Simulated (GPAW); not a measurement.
# Zn2SeS (R3m) in GPAW: reference runs

Aim: a first look at Zn2SeS with PBEsol, on the cell as given.

Program: GPAW 26.7.0. These are calculated values, not measurements. Logs are shortened: lines on timing, memory, paths and dates and some standing lists are left out, and cuts for length are marked. The log counts tension as positive stress, the text compression.

## Step 1: Starting point

The structure is trigonal, space group R3m (No. 160). The conventional cell has a = 3.907 Å, b = 3.907 Å, c = 19.151 Å, α = 90.00°, β = 90.00°, γ = 120.00°. Se (site symmetry 3m) has 4 Zn at 2.42 to 2.45 Å as nearest neighbours. Zn (site symmetry 3m) has 3 S at 2.37 Å and 1 Se at 2.45 Å as nearest neighbours. Zn (site symmetry 3m) has 1 S at 2.33 Å and 3 Se at 2.42 Å as nearest neighbours. S (site symmetry 3m) has 4 Zn at 2.33 to 2.37 Å as nearest neighbours.

The cell comes from a database or a generator and needn't be the stable form of this composition.

## Step 2: Single point, PBEsol

run.py

```python
from ase import Atoms
from ase.dft.bandgap import bandgap
from ase.io import write
from ase.units import GPa
from gpaw import GPAW, PW, setup_paths

setup_paths.insert(0, '.')

atoms = Atoms(['Se', 'Zn', 'Zn', 'S'],
              cell=[[1.9537496344, 1.1279978773, 6.383653157],
                    [-1.9537496344, 1.1279978773, 6.383653157],
                    [0.0, -2.2559957547, 6.383653157]],
              scaled_positions=[[0.62452694, 0.62452694, 0.62452694],
                                [0.49637739, 0.49637739, 0.49637739],
                                [0.00374386, 0.00374386, 0.00374386],
                                [0.12535081, 0.12535081, 0.12535081]],
              pbc=True)

calc = GPAW(mode=PW(600),
            xc='PBEsol',
            kpts={'size': (8, 8, 8), 'gamma': True},
            occupations={'name': 'fermi-dirac', 'width': 0.05},
            nbands=31,
            convergence={'density': 1e-05, 'energy': 1e-05},
            maxiter=150,
            txt='gpaw.txt')
atoms.calc = calc
energy = atoms.get_potential_energy()
forces = atoms.get_forces()
stress = atoms.get_stress()
calc.write('gs.gpw')
write('result.traj', atoms)
print(f'Energy: {energy:.6f} eV')
print('Forces (eV/A):')
print(forces.round(4))
print('Stress (GPa):', (stress / GPa).round(3))
print('Fermi level:', round(calc.get_fermi_level(), 4), 'eV')
print(f'Gap: {bandgap(calc)[0]:.4f} eV, direct: {bandgap(calc, direct=True)[0]:.4f} eV')
```

Potentials or basis: PAW data sets generated in the run's folder for this functional, pw.

The run is started by

```console
gpaw-setup -f PBEsol S Se Zn
OMP_NUM_THREADS=1 python run.py
```

gpaw.txt:

```text
__  _  _
 | _ |_)|_||  |
 |__||  | ||/\| - 26.7.0

Input parameters:
  mode=PW(ecut=600.0),
  convergence={'density': 1e-05, 'energy': 1e-05},
  kpts=MonkhorstPack(size=(8, 8, 8), gamma=True),
  maxiter=150,
  nbands=31,
  occupations=Occupations(name='fermi-dirac', width=0.05),
  xc=XC(name='PBEsol')

Diagonalizing LCAO Hamiltonian
Converting LCAO to pw mode

       Se

       Zn

       S

       Zn

Atoms  # Å, Bohr magnetons
|   | symbol |        x |         y |         z |    initial magnetic moments |
|---|--------|----------|-----------|-----------|-----------------------------|
| 0 |     Se | 0.000000 | -0.000000 | 11.960290 | ( 0.0000,  0.0000,  0.0000) |
| 1 |     Zn | 0.000000 | -0.000000 |  9.506103 | ( 0.0000,  0.0000,  0.0000) |
| 2 |     Zn | 0.000000 | -0.000000 |  0.071699 | ( 0.0000,  0.0000,  0.0000) |
| 3 |      S | 0.000000 | -0.000000 |  2.400588 | ( 0.0000,  0.0000,  0.0000) |

Unit cell  # Å
| periodic |         x |         y |        z |  lengths |    angles |
|----------|-----------|-----------|----------|----------|-----------|
|      yes |  1.953750 |  1.127998 | 6.383653 | 6.770565 | 33.544158 |
|      yes | -1.953750 |  1.127998 | 6.383653 | 6.770565 | 33.544158 |
|      yes |  0.000000 | -2.255996 | 6.383653 | 6.770565 | 33.544158 |

Number of symmetries: 6
Symmetry operations  # r_c * U_cc + t_c -> r_c
|   | kind |            matrix            |
|---|------|------------------------------|
| 0 |  E   |  1, 0, 0,  0, 1, 0,  0, 0, 1 |
| 1 |  σ   |  1, 0, 0,  0, 0, 1,  0, 1, 0 |
| 2 |  σ   |  0, 1, 0,  1, 0, 0,  0, 0, 1 |
| 3 |  C3  |  0, 1, 0,  0, 0, 1,  1, 0, 0 |
| 4 |  C3  |  0, 0, 1,  1, 0, 0,  0, 1, 0 |
| 5 |  σ   |  0, 0, 1,  0, 1, 0,  1, 0, 0 |

BZ-sampling:
  Number of BZ points: 512
  Number of IBZ points: 65

  Monkhorst-Pack size: [8, 8, 8]
  Monkhorst-Pack shift: [0.0625, 0.0625, 0.0625]

K-points  # in reciprocal-cell coordinates
|     |                                coordinates |     weight |
|-----|--------------------------------------------|------------|
|   0 | (  0.00000000,   0.00000000,   0.00000000) | 0.00195312 |
|   1 | (  0.12500000,   0.00000000,  -0.12500000) | 0.01171875 |
|   2 | (  0.12500000,   0.00000000,   0.00000000) | 0.01171875 |
|   3 | (  0.12500000,   0.12500000,  -0.12500000) | 0.01171875 |
|   4 | (  0.12500000,   0.12500000,   0.00000000) | 0.01171875 |
|   5 | (  0.12500000,   0.12500000,   0.12500000) | 0.00390625 |
|   6 | (  0.25000000,  -0.12500000,  -0.12500000) | 0.01171875 |
|   7 | (  0.25000000,   0.00000000,  -0.25000000) | 0.01171875 |
|   8 | (  0.25000000,   0.00000000,  -0.12500000) | 0.02343750 |
|   9 | (  0.25000000,   0.00000000,   0.00000000) | 0.01171875 |
| ... |                                            |            |
|  64 | (  0.50000000,   0.50000000,   0.50000000) | 0.00195312 |

Plane wave coefficients: 2842
Cutoff: 600.0 eV

Spin-components: 1 (collinear spins)
Bands:           31
Projectors:      22
Spin-degeneracy: 2
Datatype:        complex128

Parallelization:
  kpt:    1
  domain: 1
  band:   1

Density:
  Valence electrons: 36.0
  Components: 1
  Grid points: [40 40 40]
  Charge: 0.0  # |e|

Potential:
  Grid points: [40 40 40]

species:
  Se:
    name:    Selenium
    Z:       34.0
    valence: 6
    core:    28
    charge:  0.0  # [|e|]
    compensation charges:
      type: gauss
      rc: 0.27  # [Å]
      lmax: 2
    cutoffs:
      filter: 1.77  # [Å]
      core: 2.67  # [Å]
    projectors
    | kind |    occ | energy [eV] | rcut [Å] |
    |------|--------|-------------|----------|
    |   4s |  2.000 |     -17.281 |    0.847 |
    |   4p |  4.000 |      -6.511 |    1.005 |
    |    s |        |       9.930 |    0.847 |
    |    p |        |      20.700 |    1.005 |
    |    d |        |       0.000 |    0.847 |

    Using partial waves for Se as LCAO basis

  Zn:
    name:    Zinc
    Z:       30.0
    valence: 12
    core:    18
    charge:  0.0  # [|e|]
    compensation charges:
      type: gauss
      rc: 0.37  # [Å]
      lmax: 2
    cutoffs:
      filter: 2.14  # [Å]
      core: 2.28  # [Å]
    projectors
    | kind |    occ | energy [eV] | rcut [Å] |
    |------|--------|-------------|----------|
    |   4s |  2.000 |      -5.996 |    1.286 |
    |   4p |  0.000 |      -1.076 |    1.270 |
    |   3d | 10.000 |     -10.170 |    1.180 |
    |    s |        |      21.215 |    1.286 |
    |    p |        |      26.135 |    1.270 |
    |    d |        |      17.041 |    1.180 |

    Using partial waves for Zn as LCAO basis

  S:
    name:    Sulfur
    Z:       16.0
    valence: 6
    core:    10
    charge:  0.0  # [|e|]
    compensation charges:
      type: gauss
      rc: 0.24  # [Å]
      lmax: 2
    cutoffs:
      filter: 1.77  # [Å]
      core: 1.66  # [Å]
    projectors
    | kind |    occ | energy [eV] | rcut [Å] |
    |------|--------|-------------|----------|
    |   3s |  2.000 |     -17.192 |    0.974 |
    |   3p |  4.000 |      -6.978 |    0.979 |
    |    s |        |      10.020 |    0.974 |
    |    p |        |      20.234 |    0.979 |
    |    d |        |       0.000 |    0.900 |

    Using partial waves for S as LCAO basis

Reference energy: -174544.022155  # eV

eigensolver:
  PPCG
  Converge bands: occupied
  niter=2

density mixing:
  MSR1-Mixer
  Pratt-step length: 0.05
  Maximum mixing coefficient: 0.75
  Old densities: 10
  SVD Regularization: 0.005
  Good broyden scale: 1.0
  Trust region scale: 1.0
  Backstep threshold: 4.0
  History deletion threshold: 6.0
  Fourier metric: weight=20.0, sigma=0.015

occupation numbers:
  Fermi-Dirac:
    width: 0.0500  # eV

poisson solver:
  ecut: 4800.0  # eV

xc functional:
  name: PBEsol with 2 nearest neighbor stencil

convergence criteria:
- Maximum integral of absolute [dens]ity change: 1e-05 electrons / valence electron
- Maximum [total energy] change in last 3 cyles: 1e-05 eV / valence electron
- Maximum integral of absolute [eigenst]ate change: 4e-08 eV^2 / valence electron
maximum number of iterations: 150

SCF iterations
|iter     | |      energy | eigst |  dens |
|---------|-|-------------|-------|-------|
|iter:   1| |  -15.038959 | +0.05 |       |
|iter:   2| |  -14.905974 | -1.73 | -1.23 |
|iter:   3| |  -14.456218 | -1.47 | -1.28 |
|iter:   4| |  -14.453928 | -2.56 | -1.82 |
|iter:   5| |  -14.455812 | -3.75 | -2.29 |
|iter:   6| |  -14.455667 | -4.35 | -2.97 |
|iter:   7| |  -14.455711c| -5.43 | -3.46 |
|iter:   8| |  -14.455727c| -5.99 | -3.77 |
|iter:   9| |  -14.455728c| -7.51c| -4.71 |
|iter:  10| |  -14.455728c| -8.82c| -5.23c|

Converged in 10 steps
Energy contributions relative to reference atoms: (reference = -174544.022155)

Energy contributions:
  Kinetic:          19.080736
  Coulomb:         -16.158154
  Zero:              0.006669
  External:          0.000000
  Xc:              -17.384979
  Entropy:          -0.000000
  Spinorbit:         0.000000
  ----------------------------
  Free energy:     -14.455728
  Extrapolated:    -14.455728

dipole moment: (-0.000000, 0.000000, -63.208048)  # |e|*Ang

Fermi level: 4.644
Eigenvalues  # (at kpt = [0.000, 0.000, 0.000])
| band index |      eig [eV] | occ [0-2] |
|------------|---------------|-----------|
|          0 |        -9.480 |     2.000 |
|        ... |               |           |
|         10 |        -2.214 |     2.000 |
|         11 |        -2.095 |     2.000 |
|         12 |        -1.592 |     2.000 |
|         13 |         2.737 |     2.000 |
|         14 |         2.737 |     2.000 |
|         15 |         3.727 |     2.000 |
[... 8 lines left out ...]
|         24 |        10.349 |     0.000 |
|         25 |        12.330 |     0.000 |
|        ... |               |           |
|         30 |        16.964 |     0.000 |

Gap: 1.370 eV
Transition (v -> c):
  (s=0, k=0, n=17, [0.00, 0.00, 0.00]) -> (s=0, k=0, n=18, [0.00, 0.00, 0.00])
No difference between direct/indirect transitions

Forces  # eV/Ang
|       x |        y |        z |
|---------|----------|----------|
| 0.00000 |  0.00000 | -0.01811 |  # Se   0
| 0.00000 |  0.00000 | -0.00728 |  # Zn   1
| 0.00000 | -0.00000 |  0.01272 |  # Zn   2
| 0.00000 | -0.00000 |  0.01271 |  # S    3

Stress tensor  # eV/Ang^3
|        x |        y |        z |
|----------|----------|----------|
| 0.007446 | 0.000000 | 0.000000 |
| 0.000000 | 0.007446 | 0.000000 |
| 0.000000 | 0.000000 | 0.007226 |

# Writing to gs.gpw (mode='')
```

Run time: 3.9 min. Hardware: 1 thread of Arm Neoverse V2, shared host; peak memory 0.36 GiB.

What came out:

| Property | Result |
| --- | --- |
| Free energy | -14.4557 eV |
| Pressure | -1.2 GPa |
| Largest force | 0.018 eV/Å |
| Band gap on the k mesh | 1.37 eV, direct |

Forces in eV/Å, atoms in the order of the input:
```
Se   0.000  0.000 -0.018
Zn   0.000  0.000 -0.007
Zn   0.000  0.000  0.013
S    0.000  0.000  0.013
```

Levels at points of the mesh, in eV from the valence-band top:
```csv
k point,band 15,band 16,band 17,band 18,band 19,band 20,band 21,band 22
"(0.00, 0.00, 0.00)",-1.18,-0.19,0.00,0.00,1.37,2.73,5.81,5.81
"(0.50, 0.00, 0.00)",-2.76,-2.52,-2.10,-1.45,3.56,3.96,5.41,5.64
"(0.50, 0.50, 0.00)",-2.47,-2.42,-1.03,-0.96,2.64,2.86,3.51,6.39
"(0.50, 0.50, 0.50)",-1.02,-1.02,-0.24,-0.24,2.60,3.12,6.17,6.29
```

Caveat: the program warned that so skewed a cell can give wrong results. A k mesh can miss the band edges.
